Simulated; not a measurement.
(010) slab cut from the bulk of ZrSi2, 15 Å of vacuum:

```xyz
10
Lattice="3.6791 0.0000 0.0000 0.0000 3.7052 0.0000 0.0000 0.0000 25.5094" Properties=species:S:1:pos:R:3 pbc="T T T"
Zr    2.7593    1.8526    7.5000
Si    0.9198    0.0000    8.2724
Si    2.7593    0.0000    9.8429
Zr    0.9198    1.8526   10.6153
Si    0.9198    0.0000   12.7501
Si    2.7593    1.8526   12.7593
Zr    2.7593    0.0000   14.8940
Si    0.9198    1.8526   15.6664
Si    2.7593    1.8526   17.2369
Zr    0.9198    0.0000   18.0094
```

Level of theory: DFT PBE, scalar-relativistic, plane waves, PAW. Plane waves to 420 eV, a k mesh through Γ of 9×9×1 on the computed 10-atom cell and Gaussian smearing (0.10 eV); no spin polarisation. A dipole correction removes the field between periodic images along c.

This base run converges in 8 iterations with a largest force of 1.372 eV/Å and a work function of 3.46 eV on the top face.

One setting at a time is then changed, some of them on purpose to poor values; changes count from the base run, energies are extrapolated to zero smearing, atoms stay where they are, and risky runs are capped at 50 to 100 iterations. The slab isn't stoichiometric (Zr2Si3).

(1) What happens with field of 0.1 V/Å along c?

(2) What happens with occupations methfessel-paxton 0.2 eV?

(3) What happens with cutoff 550 eV?

## Answers

(1) It converges in 11 iterations; ΔE (meV/atom) -0.6, largest force (eV/Å) 1.380, largest change of a force (eV/Å) 0.010.

(2) It converges in 9 iterations; ΔE (meV/atom) +0.1, Δφ top (eV) 0.00, largest force (eV/Å) 1.376, largest change of a force (eV/Å) 0.008.

(3) It converges in 8 iterations; ΔE (meV/atom) -0.3, Δφ top (eV) 0.00, largest force (eV/Å) 1.372, largest change of a force (eV/Å) 0.000.

Cost: 4 runs of about 6.5 core-minutes in all, on Intel Xeon Processor @ 2.50GHz (Skylake/Cascade Lake) (shared hosts).